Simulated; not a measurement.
## GaIr: enthalpy against pressure

GaIr, Pm-3m, a = 3.020 Å. The structure is a COD entry; whether it is the stable form wasn't checked. The program: PBEsol, PAW, 420 eV, Γ-centred 14×14×14 mesh on 2 atoms, Gaussian smearing 0.10 eV; no spin polarisation. Cell and atoms are relaxed at each pressure, and no other structure is tried, so the rows at high pressure may lie past a change of phase. y is the enthalpy over the state at zero pressure; there V0 = 13.765 Å³/atom. The pressures are the targets, met within 0.07 GPa.

| P (GPa) | y (eV/atom) |
| --- | --- |
| -3.0 | -0.2593 |
| 0.0 | 0.0000 |
| 3.0 | 0.2562 |
| 8.0 | 0.6767 |
| 15.0 | 1.2532 |
| 30.0 | ? |
| 60.0 | 4.7064 |

Question: Fit y = c1 P + c2 P² + c3 P³ to the other rows, say what c1 and c2 mean, and predict the missing value.

Answer: Least squares on the rows shown. y = 0.085895 P − 0.00016755 P² + 7.2165×10⁻⁷ P³. Since dH/dP = V, c1 is V0: 0.085895 eV/GPa × 160.2 = 13.760 Å³ against 13.765; c2 = −V0/(2B0) gives B0 = 256 GPa, where a Birch–Murnaghan fit to the volumes of the same runs (not shown) gives 245 GPa: a cubic over this range folds the higher terms into c2. At P = 30.0 the fit asked for gives 2.4455 eV/atom. The run gave 2.4477 eV/atom, so the fit is 0.0022 eV/atom too low, 0.044 % of the span of the series, against an rms of 0.00006 eV/atom on the fitted rows. With a term in P⁴ added, a fit to the same known rows predicts 2.4479 eV/atom, so most of the miss is curvature that the known rows already hold.

Spin–orbit coupling is left out, which can shift energies with elements as heavy as these.

Time and hardware: 7 of the runs behind this (inputs of 2 atoms) needed 14 to 24 s of wall time each (median 15 s), on one thread of Arm Neoverse V1. For example: PBEsol cell relaxation, 21 s. Launch command: `dft run input.yaml --threads 1 --pin off --max-ram 2560MiB --backend cpu --events-out ev --progress --plain --runs-dir out`. The hosts were shared with other jobs. The program was a development build.
